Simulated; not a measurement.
Runs of the program on SiO2 (Cristobalite). The structure is tetragonal, space group P4_12_12 (No. 92). The conventional cell has a = 4.982 Å, b = 4.982 Å, c = 6.963 Å, α = 90.00°, β = 90.00°, γ = 90.00°. Si (site symmetry 2) is surrounded by 4 O at 1.60 to 1.61 Å. O (site symmetry 1) is surrounded by 2 Si at 1.60 to 1.61 Å.

```csv
task,level,potentials or basis,cell,k mesh,cutoff (eV),points for each segment of the path,gap on the mesh (eV),pressure (GPa),largest force (eV/Å)
band structure,PBE,JTH PAW,as given,6 × 6 × 4,1380,10,5.76,(b),0.29
single point,PBE,built-in PAW,as given,10 × 10 × 7,420,-,5.76,6.3,0.41
relaxation of cell and atoms,PBE+D3(BJ),built-in PAW,relaxed,6 × 6 × 4,420,-,5.65,0.0,-
single point,PBE,built-in PAW,as given,6 × 6 × 4,600,-,5.76,6.3,0.41
band structure,BLYP,built-in PAW,as given,6 × 6 × 4,420,10,5.78,(a),0.41
```

Alike in all rows: no spin polarisation; smearing fermi-dirac 0.05 eV.

Task: Fill in the values left out.

Result: (a) 7.5; (b) 4.6.

Caveats: the cell was measured hot, at 340 K (some runs); odd divisions of the mesh miss points on the zone boundary, where band edges often lie, so the gap on the mesh can be too wide (some runs); the plane-wave basis is chosen anew once the cell has moved, so the energies of steps on either side of that aren't comparable (some runs); the PAW data sets come from PBE, with cores solved anew for the run's functional, which leaves a small shift of forces and pressure (some runs).

A k mesh can miss the band edges.

Wall-clock times with 12 atoms in the input: PBE single point (2 runs), 3.2 to 6.1 s each; BLYP band structure, 10 s; PBE+D3(BJ) cell relaxation, 22 s; PBE band structure, 55 s. They ran on 4 threads of Intel Xeon 6975P-C (Granite Rapids). The times give a sense of scale, and aren't a controlled comparison. The hosts were shared with other jobs. The program was a development build.
